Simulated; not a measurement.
Crystal: CuCl2.

```
Cu Cl
1.0
    -2.25486    2.25486    6.85990
     2.25486   -2.25486    6.85990
     2.25486    2.25486   -6.85990
Cu Cl
1 2
Cartesian
  0.0000 0.0000 0.0000
  2.2549 0.0000 0.0000
  0.0000 2.2549 0.0000
```

Measurements of this composition are mostly on another form, of space group No. 12.

Base run:

| Quantity | Value |
| --- | --- |
| Program | unnamed code |
| Functional | PBEsol |
| Potentials or basis | built-in PAW |
| Cutoff | 420 eV (not typed: the program's choice for these potentials) |
| k mesh | 8 × 8 × 8 |
| Occupations | fermi-dirac, width 0.05 eV |
| Spin | no spin polarisation |

Its results: band gap on the k mesh none (metal or under the smearing width); pressure -0.9 GPa.

Problem. The run is repeated on the same cell with these changes: functional from PBEsol to PBE. What comes out?

Solution. Band gap on the k mesh none (metal or under the smearing width); pressure 0.3 GPa.

PBE binds less tightly than PBEsol, so the same cell stands under more pressure.

Caveats: an odd number of electrons without spin polarisation forces a metal; a magnetic or distorted state may lie lower; the run has no spin polarisation; semilocal functionals often make such compounds metallic where correlation or magnetic order opens a gap, which also shifts bond lengths; the PAW data sets come from PBE, with cores solved anew for the run's functional, which leaves a small shift of forces and pressure (some runs).

Wall time of the runs with 3 atoms in the input: PBEsol band structure, 9.4 s; PBE band structure, 9.6 s. They ran on 2 threads of Arm Neoverse V2. Launch command: `dft run input.yaml --threads 2 --pin off --max-ram 5632MiB --backend cpu --events-out ev --progress --plain --runs-dir out`. This isn't a like-for-like benchmark. The hosts were shared, and the program was a development build.
